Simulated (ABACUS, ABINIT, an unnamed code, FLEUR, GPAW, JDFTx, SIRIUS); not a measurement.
## In2Au: 7 runs at one level of theory

```xyz
3
Lattice="0.0000 3.2510 3.2510 3.2510 0.0000 3.2510 3.2510 3.2510 0.0000" Properties=species:S:1:pos:R:3 pbc="T T T"
Au    0.0200    0.0297    0.0156
In    4.9081    4.8397    4.9181
In    1.5866    1.5791    1.6154
```

Atoms were shifted at random by some hundredths of an Å from the given cell, which wasn't relaxed again for these runs.

Alike in all runs: task single point; functional PBEsol; k mesh 7 × 7 × 7; occupations fermi-dirac, width 0.05 eV; no spin polarisation; no spin-orbit coupling. Pressure is positive in compression and, in plane waves, holds the error of the finite cutoff.

```tsv
program and potentials	plane-wave cutoff (eV)	notes	pressure (GPa)	largest force (eV/Å)	energy over the undisturbed cell (meV/atom)
FLEUR, all-electron, FLAPW	-	-	-	0.508	-
ABINIT, PseudoDojo NC SR PBEsol v0.4.1 standard	1034	15 valence electrons an atom on average	1.97	0.513	-
SIRIUS, PseudoDojo 0.4.1 PBEsol standard (scalar relativistic)	1054	15 valence electrons an atom on average	1.97	0.513	-
unnamed code, all-electron LAPW, scalar-relativistic	-	-	1.82	0.506	-
GPAW, PAW data sets generated for this functional	600	12.33 valence electrons an atom on average; this data set often lies off other programs	1.45	0.513	10.23
ABACUS, PseudoDojo NC SR 0.4.1 PBEsol standard, plane waves	1034	15 valence electrons an atom on average	?	?	?
JDFTx, PseudoDojo-SR-PBEsol-0.4.1-standard with smoothed tails	1034	15 valence electrons an atom on average	1.97	0.513	10.16
```

Question: Estimate from the other rows what the run with ABACUS, PseudoDojo NC SR 0.4.1 PBEsol standard, plane waves gave.

Answer: Pressure 1.98 GPa; largest force 0.514 eV/Å; energy over the undisturbed cell 10.16 meV/atom. The other rows, which needn't bracket it: pressure 1.45 to 1.97; largest force 0.506 to 0.513; energy over the undisturbed cell 10.16 to 10.23.

Wall times with 3 atoms in the input: PBEsol single point in the unnamed code, 2.8 min on 2 threads. The hosts were shared with other jobs. The unnamed code was a development build.
